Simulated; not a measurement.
Compressing Al2Ru: a fit and a missing row

Al2Ru, Fddd, a = 4.738 Å, b = 8.053 Å, c = 8.835 Å. The structure is a Materials Project entry; whether it is the stable form wasn't checked. The program: PBE, PAW, 420 eV, Γ-centred 10×10×10 mesh on 6 atoms, Gaussian smearing 0.01 eV; no spin polarisation. Shape and atoms are relaxed at each volume; pressure is positive in compression.

| V (Å³/atom) | P (GPa) |
| --- | --- |
| 12.361 | ? |
| 12.782 | 19.37 |
| 13.203 | 11.83 |
| 13.625 | 5.43 |
| 14.046 | -0.01 |
| 14.468 | -4.64 |
| 14.889 | -8.56 |
| 15.451 | -12.86 |

**Question.** Take V0 = 14.046 Å³/atom, count pressures from its P0 = -0.01 GPa, fit the third-order Birch–Murnaghan form to the other rows, and predict the missing pressure.

**Answer.** With the Eulerian strain f = ½[(V0/V)^(2/3) − 1] and y = (P − P0)/[3f(1 + 2f)^(5/2)], the form is the line y = B0 + 1.5 B0 (B0′ − 4) f. Rows (f, y): 0.03244, 170.2; 0.02106, 169.0; 0.01025, 168.2; -0.00977, 166.0; -0.01906, 164.8; -0.03079, 163.1. Means f = 0.0006883, y = 166.88; Σ(Δf)² = 0.003005, ΣΔfΔy = 0.3305; the slope is their ratio. y = 166.8 + 110.0 f GPa, so B0 = 166.8 GPa and B0′ = 4 + 2 × (110.0)/(3 × 166.8) = 4.44. At V = 12.361, f = 0.04446, y = 171.69 and P = 28.33 GPa. The run gave 28.23 GPa, so the fit is 0.10 GPa too high, a small miss on the scale of the series.

Wall-clock times with 6 atoms in the input, where recorded: PBE cell relaxation, 22 s on 4 threads; PBE fixed-volume relaxation (7 runs), 64 s to 3.2 min each on one thread. They ran on various AMD EPYC, Arm Neoverse and Intel Xeon processors. Each time covers all that its run computed. The hosts were shared, and the program was a development build.
